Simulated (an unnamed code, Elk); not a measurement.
**Code against code: TiRu (Pm-3m)**

```
CELL_PARAMETERS angstrom
3.06700 0.00000 0.00000
0.00000 3.06700 0.00000
0.00000 0.00000 3.06700
ATOMIC_POSITIONS crystal
Ti 0.50000 0.50000 0.50000
Ru 0.00000 0.00000 0.00000
```

Cell and positions are as listed in the database, not relaxed. Both programs use LDA, scalar-relativistic bands, a 10×10×10 mesh for the density and a 16×16×16 mesh for the levels. Elk 11.2.3 with local patches: APW+lo, RKmax 7.5, extra and conduction local orbitals on the fine mesh. The unnamed code: LAPW with a basis error target of 1 meV/atom.

Problem. How do the interband spectra along x compare, as means of ε₂ over windows of 3 eV (independent particles; Gaussian lines of σ = 0.15 eV in the unnamed code, Lorentzian lines of half width 0.14 eV in Elk)?

Solution. 

```csv
window (eV),Elk,unnamed code,unnamed code/Elk
3 to 6,17.17,17.56,1.02
6 to 9,2.84,2.57,0.90
9 to 12,1.56,1.46,0.94
12 to 15,1.95,1.96,1.01
15 to 18,1.90,1.93,1.01
```

Lorentzian tails move some weight between windows, most of all next to a gap or a strong peak.

Keep in mind: cell far from its zero-pressure volume under this functional; these sums move with the mesh, by several per cent and more for small sheets; Fermi surface not resolved by the mesh.

Wall times with 2 atoms in the input: LDA band structure in the unnamed code, 36 s, on one thread of Intel Xeon 6975P-C (Granite Rapids). Time covers all that its run computed. The hosts were shared, and the unnamed code was a development build.
